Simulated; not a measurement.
**One structure, 3 elements: Mn3Si, Mn3Ge, Mn3Sn**

Plane-wave DFT with scalar-relativistic PAW potentials, cutoff 420 eV, Γ-centred meshes chosen by cell and gap, Gaussian smearing with energies taken to zero width. Every cell was relaxed (cell and atoms) in a run of its own, within the symmetry of its start. Functional: PBE.

All members share space group Fm-3m and the same sites; only the element on one set of sites changes (Si, Ge, Sn). Members needn't be the stable form of their composition. Energies over the elements, where given, are against the elements' standard states in the same functional (H₂, N₂, O₂ and halogens uncorrected, Hg as a solid). The first member:

Space group Fm-3m (No. 225). a = 5.642 Å, b = 5.642 Å, c = 5.642 Å, α = 90.00°, β = 90.00°, γ = 90.00°
```tsv
atom	site	symmetry	x	y	z
Mn	4b	m-3m	0.5000	0.0000	0.0000
Mn	8c	-43m	0.2500	0.7500	0.7500
Si	4a	m-3m	0.0000	0.0000	0.0000
```

How do size, gap and binding change down the group?

| compound | V (Å³/atom) | a (Å) | energy over elements (eV/atom) | largest moment (μB) |
| --- | --- | --- | --- | --- |
| Mn3Si | 11.23 | 5.642 | -0.306 | 2.43 |
| Mn3Ge | 11.89 | 5.751 | -0.092 | 2.65 |
| Mn3Sn | 14.41 | 6.133 | 0.267 | 2.81 |

Over the series the volume grows at each step down the group; all are metallic on the mesh; binding against the elements weakens.

Magnetic cells started from one order each; another order can shift an energy by tens of meV per atom.

Timing: 7 timed runs behind this (inputs of 2 to 29 atoms) took 1.4 to 96 s of wall time each (median 78 s), on 1 to 10 threads of various Arm Neoverse and Intel Xeon processors (where recorded). Launch command of the longest: `dft run input.yaml --threads 10 --pin off --max-ram 40960MiB --backend cpu --events-out ev --progress --plain --runs-dir out`. Some hosts were shared, so the times are rough. The program was a development build.
